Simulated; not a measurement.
**4 guesses for PdPt and where they end**

The calculation used an electronic-structure code, DFT PBE, scalar-relativistic, plane waves, PAW. Settings: cutoff 420 eV, Γ-centred meshes spaced at most about 0.3 Å⁻¹, and about 0.25 Å⁻¹ or finer for metals (2π included), Gaussian smearing. No spin polarisation in the final relaxations.

Each guess was relaxed in cell and atoms at zero pressure, within the symmetry of its start. These are static total energies at zero pressure. Coordination counts all near atoms (those within 1.25 times the shortest distance at each site).

```
guess                 made from  start group  V start (Å³/atom)           end group  V end (Å³/atom)  coordination at the end  gap on mesh (eV)  E over the lowest end (meV/atom)
    1  a Materials Project cell         R-3m               15.1  R-3m (CuPt (L1_1))             15.4             Pd 12, Pt 12                 0                                 0
    2                   WC type        P-6m2               12.5                   ?                ?                        ?                 ?                                 ?
    3                   WN type        Fm-3m               12.5   Fm-3m (rock salt)             17.9               Pd 6, Pt 6                 0                               564
    4               random cell       P6/mmm               17.5              P6/mmm             16.7               Pd 8, Pt 8                 0                               216
```

Guess 2 as it starts:

```cif
data_structure
_symmetry_space_group_name_H-M 'P 1'
_symmetry_Int_Tables_number 1
_cell_length_a 3.0973
_cell_length_b 3.0973
_cell_length_c 3.0154
_cell_angle_alpha 90.000
_cell_angle_beta 90.000
_cell_angle_gamma 120.000
_cell_volume 25.05
loop_
_atom_site_label
_atom_site_type_symbol
_atom_site_fract_x
_atom_site_fract_y
_atom_site_fract_z
_atom_site_occupancy
Pd1 Pd 0.00000 0.00000 0.00000 1
Pt1 Pt 0.66667 0.33333 0.50000 1
```

Question: Fill in the missing row: what does this guess relax into, and where does it rank?

Answer: It ends in Pd and Pt ordered on hcp sites, space group P-6m2 (No. 187), with a = 2.760 Å, c = 4.703 Å, 15.5 Å³/atom and no gap; its coordination is Pd 12, Pt 12. It lies 44 meV/atom over the lowest end, above guess 1 and below guess 4. Counting all near atoms, this end and the lowest (guess 1) both have Pd 12, Pt 12.

```xyz
2
Lattice="2.7605 0.0000 0.0000 -1.3802 2.3906 0.0000 0.0000 0.0000 4.7035" Properties=species:S:1:pos:R:3 pbc="T T T"
Pd    0.0000    0.0000    0.0000
Pt    1.3802    0.7969    2.3517
```

Energies over the elements count from the elements' standard structures at the same level, with no fitted energy shifts.

Question: Is the lowest end bound against the elements?

Answer: Yes: its formation energy is −0.03 eV/atom. Whether it is stable depends on the other phases of the system, which aren't compared here.

These runs have no spin–orbit coupling, which can matter for Pt. With atoms moved at random, P-6m2 came back. Other cells relaxed within their symmetry can be saddle points. Some types were kept out of the candidates beforehand, so the set may lack a known form.

Timing: 4 of the runs behind this (PBE cell relaxation; inputs of 2 atoms) needed 16 s to 2.3 min of wall time each, on one thread of Intel Xeon 6975P-C (Granite Rapids). Launch command: `dft run input.yaml --threads 1 --pin off --max-ram 2560MiB --backend cpu --events-out ev --progress --plain --runs-dir out`. The hosts were shared with other jobs. The program was a development build.
